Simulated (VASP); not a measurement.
Crystal: Ti2O.

```
Ti O
1.0
     2.91940    0.00000    0.00000
    -1.45970    2.52827    0.00000
     0.00000    0.00000    4.71300
Ti O
2 1
Direct
  0.33333 0.66667 0.72126
  0.66667 0.33333 0.27874
  0.00000 0.00000 0.00000
```

Base run:

```yaml
Program: VASP 6.6.1
Functional: PW91
Potentials_or_basis: VASP PAW PBE potentials, release 64 (Ti_sv, O)
Cutoff: 520 eV
k_mesh: 10 × 10 × 6
Occupations: fermi-dirac, width 0.05 eV
Spin: no spin polarisation
```

Its results: pressure 11.8 GPa; largest force 1.051 eV/Å.

After a change of settings the same cell gave: pressure 16.9 GPa; largest force 0.935 eV/Å. Which change was it?
A. functional from PW91 to PBEsol
B. functional from PW91 to AM05
C. functional from PW91 to SCAN; further incar settings from ALGO = Fast; EDIFF = 1e-06 to ALGO = Normal; EDIFF = 1e-06
D. functional from PW91 to RPBE

D.

RPBE binds less tightly than PW91, so the same cell stands under more pressure.

Caveats: the PAW data sets were made with another functional, which shifts forces and pressure a little.

Runs at the PBE level aren't shown here.

Cost: 11 timed runs behind this (inputs of 3 atoms) took 81 s to 3.6 min of wall time each (median 1.9 min), on one MPI rank of Intel Xeon 6975P-C (Granite Rapids). Among them: RPBE band structure, 95 s; SCAN band structure, 3.3 min. This isn't a like-for-like benchmark. The hosts were shared with other jobs, which can slow a run.
